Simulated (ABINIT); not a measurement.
Crystal: MgTe.

```
CELL_PARAMETERS angstrom
0.00000 2.97240 2.97240
2.97240 0.00000 2.97240
2.97240 2.97240 0.00000
ATOMIC_POSITIONS crystal
Te 0.50000 0.50000 0.50000
Mg 0.00000 0.00000 0.00000
```

The cell comes from a database or a generator and needn't be the stable form of this composition.

Base run:

```yaml
Program: ABINIT 10.8.3 (patched build)
Functional: LDA
Potentials_or_basis: JTH PAW LDA v2.0
Cutoff: 517 eV
k_mesh: 8 × 8 × 8
Occupations: fermi-dirac, width 0.05 eV
Spin: no spin polarisation
```

Its results: band gap on the k mesh 0.32 eV, indirect (least direct gap 2.00 eV).

The run is repeated on the same cell with these changes: functional from LDA to TB-mBJ; cutoff from 517 eV to 626 eV; fine-grid cutoff from 1034.03 eV to 1224.51 eV. What comes out?

Band gap on the k mesh 1.21 eV, indirect (least direct gap 2.94 eV).

Caveats: spin-orbit coupling is left out, which moves the levels of the heavy elements; the constant c of TB-mBJ comes from the pseudo density here, which moves gaps by up to 0.3 eV between sets of potentials (some runs).

Wall time of the runs with 2 atoms in the input: LDA band structure, 45 s; TB-mBJ band structure, 6.8 min. They ran on one thread of Arm Neoverse V2. Launch command: `abinit run.abi > log 2>&1`. The times give a sense of scale, and aren't a controlled comparison. The hosts were shared, so the times are rough.
